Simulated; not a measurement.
YbAl3:

```
Yb Al
1.0
     4.29210    0.00000    0.00000
     0.00000    4.29210    0.00000
     0.00000    0.00000    4.29210
Yb Al
1 3
Cartesian
  0.0000 0.0000 0.0000
  2.1460 0.0000 2.1460
  2.1460 2.1460 0.0000
  0.0000 2.1460 2.1460
```

The cell comes from a database or a generator and needn't be the stable form of this composition.

Base run:

| Property | Result |
| --- | --- |
| Program | unnamed code |
| Functional | PBEsol |
| Potentials or basis | all-electron LAPW, scalar-relativistic |
| Cutoff | 193 eV |
| Density cutoff | 773 eV |
| Basis error allowed | 0.002 eV/atom |
| k mesh | 6 × 6 × 6 |
| Occupations | fermi-dirac, width 0.05 eV |
| Spin | collinear spin, ferromagnetic start |
| Starting moments | [1.0, 0.0, 0.0, 0.0] μB |

Its results: pressure -5.0 GPa; net moment 0.00 μB per cell.

The run is repeated on the same cell with these changes: potentials or basis from all-electron LAPW, scalar-relativistic to all-electron LAPW, non-relativistic. What comes out?

Pressure -0.3 GPa; net moment 0.00 μB per cell.

Caveats: an open f shell can end in a state above the lowest; relativity is left out, which matters for the heavier elements (some runs).

Not every run made on this cell is shown here.

Cost: of two timed runs behind this (PBEsol band structure; inputs of 4 atoms), the shorter took 12 s of wall time and the longer 26 s, on 4 threads of Arm Neoverse V1. Launch command: `dft run input.yaml --threads 4 --pin off --max-ram 12288MiB --backend cpu --events-out ev --progress --plain --runs-dir out`. The hosts were shared, so the times are rough. The program was a development build.
